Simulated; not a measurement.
Space group Pm-3m (No. 221). a = 2.980 Å, b = 2.980 Å, c = 2.980 Å, α = 90.00°, β = 90.00°, γ = 90.00°
```
atom site symmetry x y z
  Cu    1a m-3m  0.0000  0.0000  0.0000
  Pd    1b m-3m  0.5000  0.5000  0.5000
```

Equation of state of this CuPd structure (not necessarily the ground state), with shape and atoms relaxed at each volume where symmetry leaves them free. It has no gap at any of these volumes. These are results of DFT r2SCAN, scalar-relativistic, plane waves, PAW, not measurements.

Settings: cutoff 500 eV, Γ-centred mesh 14×14×14 on the computed 2-atom cell, Gaussian smearing of 0.10 eV; no spin polarisation.

```json
{"V (Å³/atom)": "12.436", "E − E(largest V) (meV/atom)": "6.38", "P (GPa)": "12.58"}
{"V (Å³/atom)": "12.833", "E − E(largest V) (meV/atom)": "-16.01", "P (GPa)": "5.69"}
{"V (Å³/atom)": "13.230", "E − E(largest V) (meV/atom)": "-22.82", "P (GPa)": "-0.02"}
{"V (Å³/atom)": "13.627", "E − E(largest V) (meV/atom)": "-16.74", "P (GPa)": "-4.74"}
{"V (Å³/atom)": "14.023", "E − E(largest V) (meV/atom)": "0.00", "P (GPa)": "-8.65"}
```

Problem. Fit a third-order Birch–Murnaghan equation to E(V).

Solution. V0 = 13.23 Å³/atom, B0 = 173 GPa, B0' = 5.3.

Wall times with 2 atoms in the input, where recorded: r2SCAN single point (4 runs), 10 to 11 s each on one thread (processor not recorded); r2SCAN cell relaxation, 54 s on one thread of Arm Neoverse N1. Each time covers all that its run computed. Some hosts were shared, and the program was a development build.
